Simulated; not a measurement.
# Coordination and 17O quadrupole coupling in La2Ti2O7

Cell: a computed structure from the Materials Project (it need not be an observed phase), atoms as given.

```cif
data_La2Ti2O7
_symmetry_space_group_name_H-M 'Fd-3m:1'
_symmetry_Int_Tables_number 227
_cell_length_a 10.4870
_cell_length_b 10.4870
_cell_length_c 10.4870
_cell_angle_alpha 90.000
_cell_angle_beta 90.000
_cell_angle_gamma 90.000
loop_
_atom_site_label
_atom_site_type_symbol
_atom_site_symmetry_multiplicity
_atom_site_Wyckoff_symbol
_atom_site_fract_x
_atom_site_fract_y
_atom_site_fract_z
La La 16 d 0.3750 0.3750 0.6250
Ti Ti 16 c 0.3750 0.3750 0.1250
O9 O 8 b 0.2500 0.2500 0.7500
O11 O 48 f 0.7500 0.5522 0.2500
```

One atom of each set is listed; the run and its k-mesh use a cell of 22 atoms with edges of 7.42, 7.42, 7.42 Å.

Level of theory: DFT, PBE, plane waves and PAW, with spin–orbit coupling, 420 eV cutoff, Γ-centred 4×4×4 k-points, Fermi–Dirac smearing 0.02 eV.

Q(17O) = -25.58 mb.

Problem. Rank these O sites by |C_Q|, smallest first.
A. O9: 4 La at 2.27 Å
B. O11: 2 Ti at 2.01 Å, angle 135°; also 2 La at 2.62 Å

Solution. A (0 MHz, η = –), B (0.649 MHz, η = 0.63).

O9 sits on a cubic site, where every gradient vanishes. At O11 V_zz stands upright on the plane of its two bonds (within 1°).

The run behind this (22 atoms in its input) took 5.9 min (wall time) on one thread of Arm Neoverse V2. The command was `dft run input.yaml --threads 1 --pin off --max-ram 2560MiB --backend cpu --events-out ev --progress --plain --runs-dir out`. The host was shared, so the time is rough. The program was a development build.
